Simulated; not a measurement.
**Response of GaNi to small distortions**

```yaml
crystal:
  lattice:
    - [2.88600, 0.00000, 0.00000]
    - [0.00000, 2.88600, 0.00000]
    - [0.00000, 0.00000, 2.88600]
  atoms:
    - { symbol: Ga, position: [0.00000, 0.00000, 0.00000] }
    - { symbol: Ni, position: [0.50000, 0.50000, 0.50000] }
```

Atoms are numbered in the order listed.

Conventional cell: a = 2.886 Å, b = 2.886 Å, c = 2.886 Å, α = 90.00°, β = 90.00°, γ = 90.00°. Ga (atom 1) is surrounded by 8 Ni at 2.50 Å. Ni (atom 2) is surrounded by 8 Ga at 2.50 Å.

The geometry is COD entry 1523760, unchecked; take it as a test cell.

All numbers below come from DFT, PBE, all-electron LAPW, scalar-relativistic.

Settings: a Γ-centred 14×14×14 k mesh, Fermi–Dirac smearing of 0.08 eV, basis error target 0.25 meV/atom, spin-polarised from start moments Ni2 1.5 μB (the moments died away, and the run ended non-magnetic).

The unchanged cell is at 5.60 GPa.

In a metal, stresses and small energies carry noise from the k mesh.

x, y and z are the Cartesian axes of the cell as listed; fractional coordinates follow a strain, and an engineering shear is twice the off-diagonal strain component.

With this change (xy engineering shear strain of -2 %), what becomes of the energy and stress?

Energy change +1 meV/atom; stress change (xx, yy, zz, yz, xz, xy) 0.08, 0.08, 0.10, 0.00, 0.00, 1.80 GPa, compression positive.

With this change (z strained by +4 % at fixed volume), what becomes of the energy and stress?

Energy change +2 meV/atom; stress change (xx, yy, zz, yz, xz, xy) 0.63, 0.63, -0.92, 0.00, 0.00, 0.00 GPa, compression positive.

With this change (atom 2 (Ni) moved by (0.0500, 0.0000, 0.0000) Å), what becomes of the energy and stress and forces?

Energy change +3 meV/atom; stress change (xx, yy, zz, yz, xz, xy) 0.08, 0.25, 0.25, 0.00, 0.00, 0.00 GPa, compression positive; change of the force on Ni2 (-0.269, 0.000, 0.000) eV/Å.

What force constant does this one finite step give for Ni2 along its displacement (all its periodic images move with it)?

k = −ΔF·u/|u|² = 5.39 eV/Å², so the force pulls the atom back.

Timing: 4 timed runs behind this (inputs of 2 atoms) took 55 s to 1.8 min of wall time each, on one thread (processor not recorded). The program was a development build.
